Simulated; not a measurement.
The system is HgF.

```xyz
4
Lattice="-1.8300 1.8300 5.4500 1.8300 -1.8300 5.4500 1.8300 1.8300 -5.4500" Properties=species:S:1:pos:R:3 pbc="T T T"
Hg    0.0000    0.0000    9.6901
Hg    0.0000    0.0000    1.2099
F     0.0000    0.0000    7.3793
F     0.0000    0.0000    3.5207
```

Program: an electronic-structure code. Alike in all runs: task single point; level HSE06 form with a typed share of exact exchange; potentials or basis built-in PAW; no spin polarisation; cell as given; k mesh 5 × 5 × 5; cutoff (eV) 420; smearing fermi-dirac 0.05 eV; the mesh is coarse, so values aren't converged.

Task: Order these runs on this cell by their band gap on the k mesh, lowest first.
A. screening (1/Å) 0.1
B. screening (1/Å) 0.6
C. screening (1/Å) 0.4
D. screening (1/Å) 0.15

Result: B (1.89 eV), C (2.07 eV), D (2.55 eV), A (2.71 eV).

Caveats: all runs use coarse meshes; odd divisions of the mesh miss points on the zone boundary, where band edges often lie, so the gap on the mesh can be too wide; spin-orbit coupling is left out, which moves the levels of the heavy elements; forces of over 1 eV/Å show positions far from the minimum, so gaps and moduli don't describe the material at rest.

A k mesh can miss the band edges.

Time and hardware: 4 timed runs behind this (inputs of 4 atoms) took 40 to 46 s of wall time each, on 2 threads of Arm Neoverse V1 or Intel Xeon Platinum 8223CL (Skylake/Cascade Lake). The hosts were shared, so the times are rough. The program was a development build.
